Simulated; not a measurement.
What is wrong with this input? (NbAs2)

Intended: NbAs2, PBE, plane waves and PAW. The input:

```yaml
crystal:
  lattice:
    - [4.6785, -1.69115, 0.0]
    - [4.6785, 1.69115, 0.0]
    - [-3.83223, 0.0, 6.78449]
  atoms:
    - { symbol: Nb, position: [0.8444, 0.8444, 0.3044] }
    - { symbol: Nb, position: [0.1556, 0.1556, 0.6956] }
    - { symbol: As, position: [0.0729, 0.2069, 0.0257] }
    - { symbol: As, position: [0.7931, 0.9271, 0.9743] }
    - { symbol: As, position: [0.6068, 0.5828, 0.3928] }
    - { symbol: As, position: [0.4172, 0.3932, 0.6072] }
basis:
  ecutwfc: 420
kpoints:
  mp_grid: { grid: [12, 12, 6] }
hamiltonian:
  xc: pbe
scf:
  occupations: { method: gaussian, width: 0.1 }
  max_iter: 12
  convergence: { dr2_threshold: "1e-19 eV" }
output:
  forces: true
  stress: true
  eigenvalues: true
```

Command:

```bash
dft run input.yaml --threads 1 --pin off --max-ram 2560MiB --backend cpu --events-out ev --progress --plain --runs-dir out
```

Output, shortened (HF is the Harris–Foulkes energy, dr2 the density residual in eV):

```text
Pseudopotential: Nb, paw, valence charge 13, recommended cutoff 420 eV (normal)
Pseudopotential: As, paw, valence charge 15, recommended cutoff 420 eV (normal)
Crystal: 6 atoms, lattice volume = 107.358 Å³
Basis set: ecut = 420 eV, 2119 PW (Γ), exchange–correlation on 72×72×108 points (8 copies of the dense FFT grid, shifted against one another)
Bands: 52, of which v1, the nominal top of the filled ones, is band 43 counted from 1 (42 counted from 0)
Symmetry: 2 space group operations
Space group: C2 (ITA 5), of the structure as read, at distance tolerance 4.8e-5 Å
k-points: 242 of 864 (time reversal used)
Initial density: superposition of atomic densities, corrected by the library's trained network
SCF iter   1: HF=-28532.043875 eV  Δρ=4.86e-3  dr2=1.16e-2
SCF iter   2: HF=-28532.047223 eV  Δρ=2.92e-3  dr2=4.59e-3
SCF iter   3: HF=-28532.049538 eV  Δρ=3.49e-4  dr2=1.59e-4
SCF iter   4: HF=-28532.049367 eV  Δρ=2.30e-4  dr2=5.85e-5
   ...
SCF iter  10: HF=-28532.049479 eV  Δρ=2.07e-7  dr2=9.54e-11
SCF iter  11: HF=-28532.049479 eV  Δρ=7.01e-8  dr2=1.02e-11
SCF iter  12: HF=-28532.049479 eV  Δρ=1.90e-8  dr2=6.15e-13
Error: did not converge after 12 iterations: dr2 = 6.15e-13 (threshold 1.00e-19), under the density mixer `msr1`, which `scf.mixing.algorithm: auto` chose by the deck's other keys (type `scf.mixing.algorithm: msr1` to keep it); raise `scf.max_iter`, which need not help a stalled SCF …
```

**Question.** What is wrong, and how is it cured?

**Answer.** The fault is an SCF threshold too tight for the iterations allowed. The residual can't fall so far within the iterations allowed. The cure is the default threshold.

The change to the input:

```diff
 scf:
-  max_iter: 12
-  convergence: { dr2_threshold: "1e-19 eV" }
```

Result of the mended run: a largest force of 1.049 eV/Å, no gap.

The mended run took 4.7 min on 1 thread of Intel(R) Xeon(R) Processor @ 2.50GHz (Skylake/Cascade Lake), with other jobs on the host, peak memory 1.1 GiB.